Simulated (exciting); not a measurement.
AlP:

```
P Al
1.0
     0.00000    2.72550    2.72550
     2.72550    0.00000    2.72550
     2.72550    2.72550    0.00000
P Al
1 1
Direct
  0.75000 0.75000 0.75000
  0.00000 0.00000 0.00000
```

* Program: exciting sodium
* Task: single point
* Functional: PBE
* Potentials or basis: all-electron LAPW+lo, shipped species files, valence relativity iora*
* rgkmax: 7.5
* k mesh: 8 × 8 × 8
* Occupations: fermi-dirac, width 0.05 eV
* Spin: no spin polarisation
* gmaxvr (cutoff of density and potential): 14 1/bohr
* lmaxapw (and lmaxmat): 10
* lmaxvr: 8
* nempty: 10
* Valence relativity: iora*
* epsengy: 1e-05 Ha
* epspot: 1e-05 Ha
* maxscl: 60
* Muffin-tin radii: P 2.0, Al 2.0 bohr

On this cell: largest force zero by symmetry; band gap on the k mesh 1.58 eV, indirect (least direct gap 3.34 eV).

The same run follows on a disturbed copy (atoms moved at random, drawn with an rms of 0.05 Å):

```
P Al
1.0
     0.00000    2.72550    2.72550
     2.72550    0.00000    2.72550
     2.72550    2.72550    0.00000
P Al
1 1
Cartesian
  4.0325 4.0841 4.1323
  -0.0280 0.0065 -0.0133
```

Question: What does the disturbed cell give?

Answer: The energy moves by +11.2 meV/atom; largest force 0.702 eV/Å; band gap on the k mesh 1.40 eV, indirect (least direct gap 3.18 eV).

Forces in eV/Å, atoms in the order of the input:
```
P    0.310  0.163 -0.609
Al  -0.310 -0.163  0.609
```

A k mesh can miss the band edges.

Of two timed runs behind this (PBE single point; inputs of 2 atoms), the shorter took 49 s of wall time and the longer 8.7 min, on one thread of Arm Neoverse V2. Launch command: `OMP_NUM_THREADS=1 exciting_smp`. The hosts were shared with other jobs.
